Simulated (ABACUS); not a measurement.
Wanted: the native input for an ABACUS 3.10.1 run.

| Quantity | Value |
| --- | --- |
| Task | single point |
| Functional | PBE |
| Potentials or basis | PseudoDojo NC SR 0.4.1 PBE standard |
| Cutoff | 1361 eV |
| Density cutoff | 5442 eV |
| Basis | DZP LCAO (the cutoffs set its grid) |
| k mesh | 8 × 8 × 8 |
| Occupations | fermi-dirac, width 0.05 eV |
| Spin | no spin polarisation |
| Orbital files | Sb Sb_confined-atom_8au_2s2p2d.orb, Y Y_confined-atom_8au_3s2p2d1f.orb |
| Radial cutoff of the potentials (pseudo_rcut) | 10 bohr |
| SCF threshold on the density | 1e-07 |
| Max SCF steps | 100 |
| Eigensolver | genelpa |
| Mixing | broyden |
| Mixing share | 0.7 |
| Symmetry key | 1 |
| Bands | 17 |

YSb:

```
Sb Y
1.0
     0.00000    3.09500    3.09500
     3.09500    0.00000    3.09500
     3.09500    3.09500    0.00000
Sb Y
1 1
Direct
  0.00000 0.00000 0.00000
  0.50000 0.50000 0.50000
```

The input as run:

INPUT

```
INPUT_PARAMETERS
suffix              YSb
calculation         scf
basis_type          lcao
pseudo_dir          ./
orbital_dir         ./
symmetry            1
dft_functional      pbe
ecutwfc             100
pseudo_rcut         10
nspin               1
nbands              17
ks_solver           genelpa
smearing_method     fd
smearing_sigma      0.00367493
scf_thr             1e-07
scf_nmax            100
mixing_type         broyden
mixing_beta         0.7
cal_force           1
cal_stress          1
out_mul             1
```

STRU

```
ATOMIC_SPECIES
Sb 121.7600 Sb.upf
Y 88.9058 Y.upf

NUMERICAL_ORBITAL
Sb_confined-atom_8au_2s2p2d.orb
Y_confined-atom_8au_3s2p2d1f.orb

LATTICE_CONSTANT
1.8897261246

LATTICE_VECTORS
0.0000000000 3.0950000000 3.0950000000
3.0950000000 0.0000000000 3.0950000000
3.0950000000 3.0950000000 0.0000000000

ATOMIC_POSITIONS
Direct

Sb
0.0
1
0.0000000000 0.0000000000 0.0000000000 1 1 1

Y
0.0
1
0.5000000000 0.5000000000 0.5000000000 1 1 1
```

KPT

```
K_POINTS
0
Gamma
8 8 8 0 0 0
```

Potentials or basis: PseudoDojo NC SR 0.4.1 PBE standard, DZP LCAO (the cutoffs set its grid).

The run is started by

```console
$ OMP_NUM_THREADS=1 mpirun -np 4 abacus > log
```

It gave:

```json
{"Pressure": "0.7 GPa", "Band gap on the k mesh": "none (metal or under the smearing width)", "Mulliken charges": "Sb -0.56; Y +0.56 e"}
```

Caveat: the atomic orbitals were generated for these runs and aren't a published set; Mulliken charges move with the basis; the basis of atomic orbitals isn't converged, which shifts pressures, moduli and gaps.

Run time: 7.7 s on 4 MPI ranks on Intel(R) Xeon(R) CPU @ 2.60GHz (Ice Lake), on a shared host, peak memory 0.48 GiB a rank.
